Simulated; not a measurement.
input.yaml

```yaml
crystal:
  lattice:
    - [3.2609472, 0.0, 0.0]
    - [0.0, 3.2609472, 0.0]
    - [0.0, 0.0, 3.2609472]
  atoms:
    - { symbol: Ti, position: [0.5, 0.5, 0.5] }
    - { symbol: Pt, position: [0.0, 0.0, 0.0] }
basis:
  ecutwfc: 420
kpoints:
  mp_grid: { grid: [14, 14, 14] }
hamiltonian:
  xc: pbesol
scf:
  occupations: { method: gaussian, width: 0.1 }
output:
  forces: true
  stress: true
  eigenvalues: true
```

It can be run as
```bash
dft run input.yaml --threads 1 --pin off --backend cpu --events-out ev --progress --plain --runs-dir out  # memory cap (--max-ram) not shown
```

All numbers below come from an electronic-structure code, DFT PBEsol, scalar-relativistic, plane waves, PAW.

From the run's log, abridged (final results; tables in files aren't shown):

```
SCF 1 converged in 6 iterations: F = -14859.063514 eV  dr2 = 4.07e-10
SCF converged after 6 iterations
Free energy (F): -14859.063514 eV
Harris-Foulkes:  -14859.063514 eV  (|F-HF|=2.69e-10)
Internal energy: -14859.046560 eV  (E = F + TS)
E sigma→0 (E₀):  -14859.055037 eV
Entropy (-TS):   -0.016954 eV (-8.477 meV/atom)
Fermi energy:    16.789853 eV
--- Per-component energies (eV) ---
  E_band       = -374.770818
  E_kinetic    = 904.939624
  E_local      = -2561.585654  (includes V_loc(G=0)·N_el)
  E_nonlocal   = 210.350082
  E_hartree    = 977.268183
  E_xc         = -356.013786
  E_vxc        = -422.513077  (∫ρ·V_xc dr)
  E_paw        = -10337.774941  (= ΣΔE_a)
  E_vpaw       = -460.497773  (= ΣTr[D̂ρ^β])
  E_aug_tail   = 0.000304  (compensation charges beyond the density's cutoff)
  E_ewald      = -3696.656739
  E_core_change = 0.426365  (= ΣΔE_core)
  E_smearing   = -0.016954  (= −TS)
--- Forces (eV/Å), atoms counted from 1 ---
  atom   1  Ti     0.00000000     0.00000000     0.00000000
  atom   2  Pt     0.00000000     0.00000000     0.00000000
--- Stress (GPa, compression-positive) ---
      -17.762496       0.000000       0.000000
        0.000000     -17.762496       0.000000
        0.000000       0.000000     -17.762496
  P = ⅓ Tr σ = -17.7625 GPa (-177.625 kbar)
--- Band table (eV; the first three rows and the last of 120) ---
  k-point 0: bands = ["-81.8412", "-40.7299", "-35.9859", "-35.9859", "-35.9859", "-16.9870", "-16.9870", "-16.9870", "8.5670", "11.6934", "11.6934", "14.0322", "14.0322", "14.0322", "17.3498", "17.3498", "18.7760", "18.7760", "18.7760"]
  k-point 1: bands = ["-81.8412", "-40.7296", "-35.9875", "-35.9857", "-35.9857", "-16.9933", "-16.9867", "-16.9867", "8.6578", "11.7284", "11.7486", "14.0127", "14.0127", "14.0532", "17.2882", "17.3705", "18.6364", "18.6364", "18.7419"]
  k-point 2: bands = ["-81.8410", "-40.7285", "-35.9922", "-35.9852", "-35.9852", "-17.0109", "-16.9860", "-16.9860", "8.9238", "11.8303", "11.9071", "13.9586", "13.9586", "14.1137", "17.1122", "17.4188", "18.2941", "18.2941", "18.6449"]
  k-point 119: bands = ["-81.8387", "-40.7006", "-36.0166", "-36.0166", "-36.0166", "-17.0853", "-17.0853", "-17.0853", "12.4167", "12.4167", "12.4167", "15.0220", "15.0220", "15.0220", "15.4291", "15.4291", "18.7694", "18.7694", "20.2485"]
```

The run converged.

Spin–orbit coupling is left out, which can shift energies with elements as heavy as these.

The PBEsol single point behind this (2 atoms in its input) needed 7.3 s on one thread (processor not recorded). The program was a development build.
